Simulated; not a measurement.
# Fe2C (Pnnm): reference runs

Aim: a first look at Fe2C with PBE, on the cell as given and on a disturbed one.

The COD entry that gives the cell may itself be a prediction, so a difference from it is no test against experiment.

All numbers are computed with an electronic-structure code; they aren't measurements. Logs are shortened: lines on timing, memory, paths and dates and some standing lists are left out, and cuts for length are marked.

## 1. The structure

Symmetry: Pnnm, No. 58, orthorhombic system. Conventional cell: a = 4.271 Å, b = 4.722 Å, c = 2.835 Å, α = 90.00°, β = 90.00°, γ = 90.00°. Around Fe (site symmetry m) lie 3 C at 1.92 to 1.94 Å. C (site symmetry 2/m) has 6 Fe at 1.92 to 1.94 Å as nearest neighbours.

The cell comes from a database or a generator and needn't be the stable form of this composition.

## 2. Single point, PBE, collinear spin, ferromagnetic start

input.yaml reads:

```yaml
crystal:
  lattice:
    - [4.271, 0.0, 0.0]
    - [0.0, 4.722, 0.0]
    - [0.0, 0.0, 2.835]
  atoms:
    - { symbol: Fe, position: [0.752951, 0.841252, 0.5], spin: 3.0 }
    - { symbol: Fe, position: [0.247049, 0.158748, 0.5], spin: 3.0 }
    - { symbol: Fe, position: [0.747049, 0.341252, 0.0], spin: 3.0 }
    - { symbol: Fe, position: [0.252951, 0.658748, 0.0], spin: 3.0 }
    - { symbol: C, position: [0.5, 0.5, 0.5] }
    - { symbol: C, position: [0.0, 0.0, 0.0] }
hamiltonian:
  xc: pbe
  pseudopotentials: { kind: paw }
magnetization:
  spin_polarized: true
kpoints:
  mp_grid: { grid: [6, 6, 9] }
scf:
  occupations: { method: fermi_dirac, width: 0.05 }
output:
  forces: true
  stress: true
  eigenvalues: true
```

Potentials or basis: built-in PAW.

Launch:

```sh
$ dft run input.yaml --threads 2 --pin off --max-ram 5120MiB --backend cpu --events-out ev --progress --plain --runs-dir out
```

The program printed:

```text
Warning: RAYON_NUM_THREADS=2 ignored (pool sized by the plan → 2); use --threads N
Engine: dft, aarch64-unknown-linux-gnu
Pseudopotentials: kind: paw
Pseudopotential: Fe, paw, valence charge 16, recommended cutoff 420 eV (normal), Fe.paw
Pseudopotential: C, paw, valence charge 4, recommended cutoff 420 eV (normal), C.paw
Functional definition: PBE
  parameter kappa = 0.804
  parameter beta = 0.06672455060314922
  exchange = pbe_x(kappa = kappa, mu = beta*pi^2/3)
  correlation = pbe_c(beta = beta)
Crystal: 6 atoms, lattice volume = 57.175 Å³
Basis set: ecut = 420 eV, 1121 PW (Γ), exchange–correlation on 60×64×40 points (8 copies of the dense FFT grid, shifted against one another)
Bands: 51, of which v1, the nominal top of the filled ones, is band 36 counted from 1 (35 counted from 0)
Symmetry: 8 space group operations
Space group: Pnnm (ITA 58), of the structure as read, at distance tolerance 3.9e-5 Å
Magnetic group: BNS 58.393 (UNI 491), of the structure as read, at distance tolerance 3.9e-5 Å
k-points: 80 of 324
Non-local potential: Fe, projectors of the file, l = 0: 3, l = 1: 2, l = 2: 3, l = 3: 1
Non-local potential: C, projectors of the file, l = 0: 2, l = 1: 2, l = 2: 1
PAW form: soft (Blöchl's): semilocal exchange-correlation on the pseudo side does not see the compensation charge
PAW one-centre angular grid: Fe, 590 points (default); XC on 64 Gauss nodes
PAW one-centre angular grid: C, 110 points (default); XC on 64 Gauss nodes
Initial density: superposition of atomic densities (chi_scale 0.1, normalization cell, long waves kept (reshape's long-wave potential 0.00 eV rms))
Starting moments: Σ|m| = 12 μB on 4 of 6 sites
Initial wavefunctions: pseudopotential atomic-orbital guess
Functional: x = pbe(κ = 0.804, μ = 0.2195149727645171), c = pbe(β = 0.06672455060314922)
SCF iter   1: F=—  HF=-18424.209136 eV  |F-HF|=—  |Δ(HF+E_count)|=         —  Δρ=1.42e-1 (↑1.42e-1 ↓6.34e-2)  dr2=1.14e1  dr2_m=3.70e0  M=7.453 μB ∫|m|=7.977 μB  β_m=0.30  ethr=3.10e-3  ⟨swp⟩=5.7  Hψ=26120  notcnv=0  defer=22
Mixer restart at iter 1: flushing history
preconditioner: auto → Kerker (q_TF=auto, 2.835 Å⁻¹)  [metal: Δε(μ)=0.012 eV  Ē_g=9.338 eV  σ=0.050 eV  W_gap=0.06  n_scr=20 (ndim 8)  ℏωp=31.1 eV  f_vac=0.000  D(μ)=4.21/eV (n_scr^D=42)]
spin=Collinear: Kerker preconditioning applied to the charge; magnetization (m = ρ↑ − ρ↓) channel mixes plain (no charge-response kernel on spin).
SCF iter   2: F=—  HF=-18420.885536 eV  |F-HF|=—  |Δ(HF+E_count)|=    3.32e0  Δρ=6.98e-2 (↑6.98e-2 ↓5.29e-2)  dr2=1.98e0  dr2_m=1.65e0  M=7.409 μB ∫|m|=8.050 μB  β_m=0.45  ethr=3.10e-3  ⟨swp⟩=3.3  Hψ=14659  notcnv=0  defer=709
SCF iter   3: F=—  HF=-18422.347986 eV  |F-HF|=—  |Δ(HF+E_count)|=    1.46e0  Δρ=3.48e-2 (↑2.59e-2 ↓3.48e-2)  dr2=1.59e-1  dr2_m=4.48e-1  M=7.039 μB ∫|m|=7.786 μB  β_m=0.65  ethr=2.75e-3  ⟨swp⟩=2.8  Hψ=12119  notcnv=0  defer=709
SCF iter   4: F=—  HF=-18423.582433 eV  |F-HF|=—  |Δ(HF+E_count)|=         —  Δρ=1.64e-2 (↑5.31e-3 ↓1.64e-2)  dr2=1.77e-1  dr2_m=3.62e-2  M=6.605 μB ∫|m|=7.417 μB  β_m=0.65  ethr=2.21e-4  ⟨swp⟩=3.2  Hψ=16259  notcnv=0  defer=734
Mixer restart at iter 4: flushing history
SCF iter   5: F=—  HF=-18423.595261 eV  |F-HF|=—  |Δ(HF+E_count)|=   1.28e-2  Δρ=7.32e-3 (↑7.32e-3 ↓6.02e-3)  dr2=1.61e-2  dr2_m=1.71e-2  M=6.537 μB ∫|m|=7.332 μB  β_m=0.82  ethr=2.21e-4  ⟨swp⟩=2.4  Hψ=12454  notcnv=0  defer=814
SCF iter   6: F=—  HF=-18423.590362 eV  |F-HF|=—  |Δ(HF+E_count)|=   4.90e-3  Δρ=3.77e-3 (↑2.65e-3 ↓3.77e-3)  dr2=2.02e-2  dr2_m=2.04e-4  M=6.527 μB ∫|m|=7.319 μB  β_m=0.76  ethr=2.24e-5  ⟨swp⟩=2.2  Hψ=15200  notcnv=0  defer=820
SCF iter   7: F=—  HF=-18423.584253 eV  |F-HF|=—  |Δ(HF+E_count)|=   6.11e-3  Δρ=1.67e-3 (↑1.67e-3 ↓1.36e-3)  dr2=3.06e-3  dr2_m=1.97e-5  M=6.507 μB ∫|m|=7.289 μB  β_m=0.88  ethr=2.24e-5  ⟨swp⟩=2.2  Hψ=14330  notcnv=0  defer=820
SCF iter   8: F=—  HF=-18423.584504 eV  |F-HF|=—  |Δ(HF+E_count)|=   2.51e-4  Δρ=2.57e-4 (↑2.57e-4 ↓1.89e-4)  dr2=7.63e-5  dr2_m=6.43e-6  M=6.514 μB ∫|m|=7.297 μB  β_m=0.94  ethr=4.25e-6  ⟨swp⟩=2.3  Hψ=12924  notcnv=0  defer=818
SCF iter   9: F=—  HF=-18423.584505 eV  |F-HF|=—  |Δ(HF+E_count)|=   1.68e-6  Δρ=8.69e-5 (↑8.69e-5 ↓8.24e-5)  dr2=1.57e-5  dr2_m=8.04e-8  M=6.513 μB ∫|m|=7.296 μB  β_m=0.97  ethr=1.06e-7  ⟨swp⟩=2.6  Hψ=14183  notcnv=0  defer=818
SCF iter  10: F=—  HF=-18423.584506 eV  |F-HF|=—  |Δ(HF+E_count)|=   2.07e-7  Δρ=1.77e-5 (↑1.74e-5 ↓1.77e-5)  dr2=7.76e-7  dr2_m=4.16e-9  M=6.513 μB ∫|m|=7.296 μB  β_m=0.98  ethr=2.18e-8  ⟨swp⟩=2.1  Hψ=10664  notcnv=0  defer=818
SCF iter  11: F=—  HF=-18423.584505 eV  |F-HF|=—  |Δ(HF+E_count)|=   1.43e-7  Δρ=3.76e-6 (↑3.72e-6 ↓3.76e-6)  dr2=3.23e-8  dr2_m=1.74e-10  M=6.513 μB ∫|m|=7.296 μB  β_m=0.99  ethr=1.08e-9  ⟨swp⟩=2.1  Hψ=10278  notcnv=0  defer=818
SCF iter  12: F=-18423.584505 eV  HF=-18423.584505 eV  |F-HF|=1.36e-8  |Δ(HF+E_count)|=   5.44e-9  Δρ=3.23e-6 (↑2.40e-6 ↓3.23e-6)  dr2=1.69e-8  dr2_m=1.69e-10  M=6.513 μB ∫|m|=7.296 μB  ethr=4.48e-11  ⟨swp⟩=8.1  Hψ=32337  notcnv=0
SCF 1 converged in 12 iterations: F = -18423.584505 eV  dr2 = 1.69e-8
SCF converged after 12 iterations
Magnetization: 6.5128 μB (39.2564 up, 32.7436 down)
Absolute magnetization: 7.2961 μB (∫|ρ↑−ρ↓|, with the PAW one-centre terms)
Spin contamination: 0.1031 ħ² per cell (⟨S²⟩ above its minimum at these occupations)
Per-site moments (μB) at R_I (Å): [(1.5919262005125592, 0.7918014764351865), (1.5919262005125587, 0.7918014764351865), (1.59192620051256, 0.7918014764351865), (1.5919262005125596, 0.7918014764351866), (-0.11069641906212681, 0.7918014764351865), (-0.11069641906212664, 0.7918014764351865)]
Free energy (F): -18423.584505 eV
Harris-Foulkes:  -18423.584505 eV  (|F-HF|=1.36e-8)
Internal energy: -18423.546462 eV  (E = F + TS)
E sigma→0 (E₀):  -18423.565484 eV
Entropy (-TS):   -0.038043 eV (-6.341 meV/atom)
Fermi energy:    17.719980 eV
--- Per-component energies (eV) ---
  E_band       = -866.164366
  E_kinetic    = 1587.657564
  E_local      = -8953.289342  (includes V_loc(G=0)·N_el)
  E_nonlocal   = 919.307777
  E_hartree    = 3753.656121
  E_xc         = -570.575907
  E_vxc        = -730.445914  (∫ρ·V_xc dr)
  E_paw        = -5656.599354  (= ΣΔE_a)
  E_vpaw       = -1196.722526  (= ΣTr[D̂ρ^β])
  E_aug_tail   = 0.003655  (compensation charges beyond the density's cutoff)
  E_ewald      = -9503.706976
  E_smearing   = -0.038043  (= −TS)
  E_closure    = -0.000000  (closes the sum)
  Σ components = -18423.584505   (vs F -18423.584505, Δ=0.00e0)
--- Forces (eV/Å), atoms counted from 1 ---
  atom   1  Fe    -0.01228852     0.06013267     0.00000000
  atom   2  Fe     0.01228852    -0.06013267     0.00000000
  atom   3  Fe     0.01228852     0.06013267     0.00000000
  atom   4  Fe    -0.01228852    -0.06013267     0.00000000
  atom   5  C     -0.00000000     0.00000000     0.00000000
  atom   6  C      0.00000000     0.00000000     0.00000000
  max |Σ_I F_I| component: 2.08e-17 eV/Å
--- Stress (GPa, compression-positive) ---
       -1.573692       0.000000       0.000000
        0.000000      -1.513457       0.000000
        0.000000       0.000000      -2.932125
  P = ⅓ Tr σ = -2.0064 GPa (-20.064 kbar)
--- Band table (eV; the first three rows and the last of 160) ---
  k-point 0 ↑: bands = ["-70.5806", "-70.5474", "-70.5433", "-70.5429", "-36.8753", "-36.7225", "-36.7161", "-36.7023", "-36.6592", "-36.6042", "-36.5947", "-36.5768", "-36.5680", "-36.4604", "-36.4424", "-36.4195", "3.5499", "6.0477", "10.4792", "10.6919", "11.9684", "12.2009", "12.9663", "12.9951", "13.4234", "14.3286", "15.0286", "15.0323", "15.1034", "15.2599", "15.3942", "15.4519", "15.4584", "15.8644", "16.1872", "16.6381", "16.7651", "16.7746", "17.4092", "18.1082", "18.5980", "19.4335", "19.5158", "20.4253", "22.3983", "23.1010", "27.2997", "28.2359", "29.5550", "30.3978", "30.4470"]
  k-point 1 ↑: bands = ["-70.5789", "-70.5466", "-70.5437", "-70.5424", "-36.8699", "-36.7202", "-36.7198", "-36.7004", "-36.6652", "-36.6121", "-36.6032", "-36.5878", "-36.5631", "-36.4601", "-36.4452", "-36.4213", "3.7239", "6.0914", "10.6667", "10.8667", "11.7528", "12.2387", "12.9931", "13.0876", "13.2238", "14.1906", "14.8558", "14.9039", "15.2008", "15.2246", "15.3491", "15.5345", "15.5365", "15.6703", "16.3001", "16.6158", "16.6384", "16.7790", "17.6003", "18.4714", "18.7978", "19.1460", "19.6374", "20.5048", "22.2929", "22.8693", "27.3819", "28.1421", "28.9925", "30.4620", "30.5883"]
  k-point 2 ↑: bands = ["-70.5739", "-70.5453", "-70.5446", "-70.5411", "-36.8546", "-36.7323", "-36.7127", "-36.6961", "-36.6791", "-36.6317", "-36.6244", "-36.6163", "-36.5496", "-36.4590", "-36.4537", "-36.4265", "4.2145", "6.1923", "11.1835", "11.2822", "11.3207", "12.3206", "12.5326", "12.9817", "13.3554", "14.2320", "14.4927", "14.6624", "14.7440", "15.0612", "15.5083", "15.5365", "15.7515", "16.0667", "16.4431", "16.4732", "16.5015", "16.8437", "17.7834", "18.3233", "19.0873", "19.7288", "19.9175", "20.6094", "21.3101", "23.1661", "27.5877", "27.5982", "27.7989", "29.3957", "30.1962"]
  k-point 79 ↓: bands = ["-68.5496", "-68.5496", "-68.5465", "-68.5465", "-34.9894", "-34.9894", "-34.8542", "-34.8542", "-34.7938", "-34.7938", "-34.7580", "-34.7580", "-34.3801", "-34.3801", "-34.3122", "-34.3122", "5.9337", "5.9337", "11.4171", "11.4171", "12.1329", "12.1329", "13.0331", "13.0331", "15.0481", "15.0481", "15.7023", "15.7023", "16.5923", "16.5923", "17.1455", "17.1455", "18.1340", "18.1340", "18.2156", "18.2156", "18.4073", "18.4073", "18.9061", "18.9061", "20.5083", "20.5083", "20.6227", "20.6227", "24.6272", "24.6272", "26.7700", "26.7700", "27.5976", "27.5976", "30.1123"]
```

Wall time 19 s (2 threads of Arm Neoverse V2, shared host); peak memory 0.65 GiB.

What came out:

```yaml
Free_energy: -18423.5845 eV
Pressure: -2.0 GPa
Largest_force: 0.061 eV/Å
Band_gap_on_the_k_mesh: none (metal or under the smearing width)
Net_moment: 6.51 μB per cell
Absolute_moment: 7.30 μB per cell
Site_moments: Fe +1.59; C -0.11 μB
```

Forces in eV/Å, atoms in the order of the input:
```
Fe  -0.012  0.060  0.000
Fe   0.012 -0.060  0.000
Fe   0.012  0.060  0.000
Fe  -0.012 -0.060  0.000
C    0.000  0.000  0.000
C    0.000  0.000  0.000
```

Stress tensor (GPa, compression positive):
```
-1.57  0.00  0.00
 0.00 -1.51  0.00
 0.00  0.00 -2.93
```

## 3. Single point, PBE, collinear spin, ferromagnetic start (atoms moved at random, drawn with an rms of 0.05 Å)

input.yaml reads:

```yaml
crystal:
  lattice:
    - [4.271, 0.0, 0.0]
    - [0.0, 4.722, 0.0]
    - [0.0, 0.0, 2.835]
  atoms:
    - { symbol: Fe, position: [0.740361, 0.832736, 0.500469], spin: 3.0 }
    - { symbol: Fe, position: [0.247758, 0.16385, 0.497333], spin: 3.0 }
    - { symbol: Fe, position: [0.744674, 0.345184, 0.00543], spin: 3.0 }
    - { symbol: Fe, position: [0.255145, 0.656388, 0.006169], spin: 3.0 }
    - { symbol: C, position: [0.502211, 0.501777, 0.508385] }
    - { symbol: C, position: [-0.001567, 0.005051, -0.012807] }
hamiltonian:
  xc: pbe
  pseudopotentials: { kind: paw }
magnetization:
  spin_polarized: true
kpoints:
  mp_grid: { grid: [6, 6, 9] }
scf:
  occupations: { method: fermi_dirac, width: 0.05 }
output:
  forces: true
  stress: true
  eigenvalues: true
```

Potentials or basis: built-in PAW.

Launch:

```sh
$ dft run input.yaml --threads 2 --pin off --max-ram 5120MiB --backend cpu --events-out ev --progress --plain --runs-dir out
```

The program printed:

```text
Warning: RAYON_NUM_THREADS=2 ignored (pool sized by the plan → 2); use --threads N
[... 9 set-up lines as earlier in the session ...]
Crystal: 6 atoms, lattice volume = 57.175 Å³
Basis set: ecut = 420 eV, 1121 PW (Γ), exchange–correlation on 60×64×40 points (8 copies of the dense FFT grid, shifted against one another)
Bands: 51, of which v1, the nominal top of the filled ones, is band 36 counted from 1 (35 counted from 0)
Symmetry: 1 space group operations
Space group: P1 (ITA 1), of the structure as read, at distance tolerance 3.9e-5 Å
Magnetic group: BNS 1.1 (UNI 1), of the structure as read, at distance tolerance 3.9e-5 Å
k-points: 164 of 324 (time reversal used)
[... 5 set-up lines as earlier in the session ...]
[... 30 lines left out ...]
Free energy (F): -18423.494489 eV
Harris-Foulkes:  -18423.494489 eV  (|F-HF|=5.81e-8)
Internal energy: -18423.456060 eV  (E = F + TS)
E sigma→0 (E₀):  -18423.475275 eV
Entropy (-TS):   -0.038428 eV (-6.405 meV/atom)
Fermi energy:    17.712095 eV
--- Per-component energies (eV) ---
  E_band       = -866.168555
  E_kinetic    = 1587.771454
  E_local      = -8960.123935  (includes V_loc(G=0)·N_el)
  E_nonlocal   = 919.370389
  E_hartree    = 3757.038286
  E_xc         = -570.578055
  E_vxc        = -730.447711  (∫ρ·V_xc dr)
  E_paw        = -5656.647060  (= ΣΔE_a)
  E_vpaw       = -1196.817480  (= ΣTr[D̂ρ^β])
  E_aug_tail   = 0.003572  (compensation charges beyond the density's cutoff)
  E_ewald      = -9500.290712
  E_smearing   = -0.038428  (= −TS)
  E_closure    = 0.000000  (closes the sum)
  Σ components = -18423.494489   (vs F -18423.494489, Δ=0.00e0)
--- Forces (eV/Å), atoms counted from 1 ---
  atom   1  Fe     1.12140134     1.19187428    -0.17605934
  atom   2  Fe    -0.40669661    -0.47461067    -0.15150901
  atom   3  Fe     0.41003202    -0.38103388    -0.00811173
  atom   4  Fe    -0.62894717     0.42914140    -0.02855583
  atom   5  C     -0.35845536    -0.39931444    -0.11639800
  atom   6  C     -0.13732176    -0.36607136     0.48063455
  max |Σ_I F_I| component: 1.47e-5 eV/Å
--- Stress (GPa, compression-positive) ---
       -1.385019       0.870930      -0.007602
        0.870930      -0.606146      -0.076910
       -0.007601      -0.076909      -3.146428
  P = ⅓ Tr σ = -1.7125 GPa (-17.125 kbar)
--- Band table (eV; the first three rows and the last of 328) ---
  k-point 0 ↑: bands = ["-70.5978", "-70.5750", "-70.5426", "-70.4981", "-36.8762", "-36.7584", "-36.7100", "-36.6761", "-36.6701", "-36.6327", "-36.5833", "-36.5745", "-36.5563", "-36.4663", "-36.4442", "-36.3937", "3.5438", "6.0665", "10.4746", "10.6819", "11.9704", "12.2199", "12.9406", "13.0301", "13.4085", "14.4466", "15.0097", "15.0466", "15.0997", "15.2842", "15.3868", "15.4488", "15.4598", "15.9084", "16.1543", "16.6449", "16.7628", "16.7899", "17.3665", "18.0609", "18.5148", "19.3626", "19.5243", "20.4347", "22.4304", "23.0782", "27.3352", "28.3471", "29.6020", "30.2784", "30.4910"]
  k-point 1 ↑: bands = ["-70.5965", "-70.5742", "-70.5425", "-70.4976", "-36.8709", "-36.7561", "-36.7139", "-36.6823", "-36.6688", "-36.6400", "-36.5923", "-36.5728", "-36.5632", "-36.4669", "-36.4465", "-36.3950", "3.7173", "6.1110", "10.6609", "10.8541", "11.7518", "12.2563", "13.0175", "13.0707", "13.2374", "14.2640", "14.8411", "14.8962", "15.1835", "15.2327", "15.3756", "15.5103", "15.5731", "15.7088", "16.2654", "16.6085", "16.6473", "16.7951", "17.5820", "18.4267", "18.7267", "19.0916", "19.6393", "20.5111", "22.2752", "22.8977", "27.4109", "28.2414", "29.0303", "30.3745", "30.5395"]
  k-point 2 ↑: bands = ["-70.5933", "-70.5723", "-70.5424", "-70.4963", "-36.8560", "-36.7504", "-36.7254", "-36.6981", "-36.6688", "-36.6536", "-36.6165", "-36.5909", "-36.5561", "-36.4686", "-36.4532", "-36.3987", "4.2063", "6.2155", "11.1712", "11.2731", "11.3034", "12.3294", "12.5706", "13.0103", "13.3404", "14.2569", "14.4620", "14.6530", "14.7581", "15.0890", "15.5116", "15.5525", "15.7375", "16.1014", "16.4127", "16.4510", "16.5229", "16.8551", "17.7866", "18.2708", "19.0675", "19.7053", "19.9133", "20.6143", "21.2813", "23.2045", "27.5323", "27.5931", "27.9170", "29.4041", "30.1111"]
  k-point 163 ↓: bands = ["-68.5784", "-68.5607", "-68.5395", "-68.5271", "-35.0082", "-34.9952", "-34.8857", "-34.8488", "-34.8128", "-34.7934", "-34.7612", "-34.7083", "-34.3938", "-34.3797", "-34.3254", "-34.3044", "5.7823", "6.1096", "11.2696", "11.5579", "12.0117", "12.2683", "12.9458", "13.0597", "14.9872", "15.0900", "15.6642", "15.7457", "16.5181", "16.6192", "17.1191", "17.1511", "18.0907", "18.1664", "18.1999", "18.3054", "18.4084", "18.4288", "18.8889", "18.9259", "20.4702", "20.5144", "20.5813", "20.7361", "24.5602", "24.6561", "26.6879", "26.8146", "27.4807", "27.6458", "30.0848"]
```

Wall time 79 s (2 threads of Arm Neoverse V2, shared host); peak memory 0.85 GiB.

What came out:

| Property | Result |
| --- | --- |
| Free energy | -18423.4945 eV |
| Pressure | -1.7 GPa |
| Largest force | 1.646 eV/Å |
| Band gap on the k mesh | none (metal or under the smearing width) |
| Net moment | 6.50 μB per cell |
| Absolute moment | 7.28 μB per cell |
| Site moments | Fe +1.60, +1.52, +1.59; C -0.11 μB |

Forces in eV/Å, atoms in the order of the input:
```
Fe   1.121  1.192 -0.176
Fe  -0.407 -0.475 -0.152
Fe   0.410 -0.381 -0.008
Fe  -0.629  0.429 -0.029
C   -0.358 -0.399 -0.116
C   -0.137 -0.366  0.481
```

Levels at points of the mesh, in eV from the Fermi level:
Spin up:
```tsv
k point	band 35	band 36	band 37	band 38	band 39	band 40	band 41	band 42	band 43	band 44
(0.00, 0.00, 0.00)	-1.56	-1.07	-0.95	-0.92	-0.35	0.35	0.80	1.65	1.81	2.72
(0.00, -0.50, 0.00)	-1.83	-1.80	-1.16	-1.11	-0.04	0.24	1.31	1.51	3.47	3.70
(-0.50, 0.00, 0.00)	-1.49	-1.38	-1.12	-1.08	-1.07	-1.03	1.26	1.60	3.51	3.81
(-0.50, -0.50, 0.00)	-1.50	-1.48	-1.45	-1.33	-1.02	-0.97	2.55	2.89	3.77	4.05
```
Spin down:
```tsv
k point	band 30	band 31	band 32	band 33	band 34	band 35	band 36	band 37
(0.00, 0.00, 0.00)	-0.94	-0.87	-0.82	-0.75	-0.59	-0.03	0.75	0.91
(0.00, -0.50, 0.00)	-1.06	-0.51	-0.45	-0.29	-0.22	0.05	0.12	0.52
(-0.50, 0.00, 0.00)	-0.84	-0.81	-0.72	-0.08	-0.04	0.21	0.30	0.78
(-0.50, -0.50, 0.00)	-1.19	-0.92	-0.75	0.01	0.05	0.14	0.30	0.43
```
